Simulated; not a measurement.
## SrTl: one input, then a changed one

The cell is the one relaxed in the Materials Project (mp-2434), not relaxed further here; entries there can be hypothetical.

First run: DFT, PBEsol, all-electron LAPW, scalar-relativistic.

Command: `dft run input.yaml --threads 1 --pin off --max-ram 2048MiB --backend cpu --events-out ev --progress --plain --runs-dir out` The run took 2.3 min on 1 thread of Arm Neoverse V1, on a shared host, peak memory 0.98 GiB.

```yaml
crystal:
  lattice:
    - [4.06285299, 0.0, 0.0]
    - [0.0, 4.06285299, 0.0]
    - [0.0, 0.0, 4.06285299]
  atoms:
    - { symbol: Sr, position: [0.0, 0.0, 0.0] }
    - { symbol: Tl, position: [0.5, 0.5, 0.5] }
kpoints:
  mp_grid: { grid: [10, 10, 10] }
scf:
  occupations: { method: fermi_dirac, width: 0.05 }
hamiltonian:
  xc: pbesol
  pseudopotentials:
    kind: all_electron
    lapw: { basis_error: 0.00025, muffin_tin_radii: { Tl: 1.056, Sr: 1.056 } }
output:
  forces: true
  stress: true
  eigenvalues: true
```

Result: converged; pressure -0.86 GPa; 10 SCF iterations.

No spin–orbit coupling, which matters for the heavy atoms here.

The input is then changed:

```diff
@@ -10,10 +10,11 @@
   mp_grid: { grid: [10, 10, 10] }
 scf:
-  occupations: { method: fermi_dirac, width: 0.05 }
+  occupations: { method: fermi_dirac, width: 0.3 }
 hamiltonian:
-  xc: pbesol
+  xc: rpbe
   pseudopotentials:
     kind: all_electron
     lapw: { basis_error: 0.00025, muffin_tin_radii: { Tl: 1.056, Sr: 1.056 } }
+  dispersion: d4
 output:
   forces: true
```

Q: What does the second run give?

A: It converged; pressure 1.24 GPa; 7 SCF iterations.
